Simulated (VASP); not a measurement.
Runs of VASP 6.6.1 on GaS. The cell holds a slab with vacuum, 4 atoms: a = 3.563 Å, b = 3.563 Å, c = 22.650 Å, α = 90.00°, β = 90.00°, γ = 120.00°. 

```csv
task,level,cell,k mesh,cutoff (eV),grid for exact exchange (PRECFOCK),exchange at q = 0,dipole correction,gap on the mesh (eV)
relaxation of cell and atoms,PBEsol,relaxed,12 × 12 × 1,600,-,-,-,(a)
band structure,PBE0,"P-6m2, 63.17 Å³/atom",9 × 9 × 1,520,Fast,truncated,yes,4.06
relaxation of cell and atoms,PBE+D3(BJ),relaxed,12 × 12 × 1,600,-,-,-,2.56
relaxation of cell and atoms,PBE,relaxed,12 × 12 × 1,600,-,-,-,2.39
```

Alike in all rows: potentials or basis VASP PAW PBE potentials, release 64 (S, Ga_d); no spin polarisation; smearing gaussian 0.03 eV.

Problem. Fill in the values left out.

Solution. (a) 2.49.

Caveats: the PAW data sets were made with another functional, which shifts forces and pressure a little (some runs); the relaxation stopped at its first step, so nothing moved (some runs).

A k mesh can miss the band edges, and the runs leave out spin-orbit coupling on Ga.

Timing: 4 timed runs behind this (inputs of 4 atoms) took 2.5 to 51 min of wall time each, on 1 to 4 MPI ranks of various AMD EPYC and Intel Xeon processors. The hosts were shared, so the times are rough.
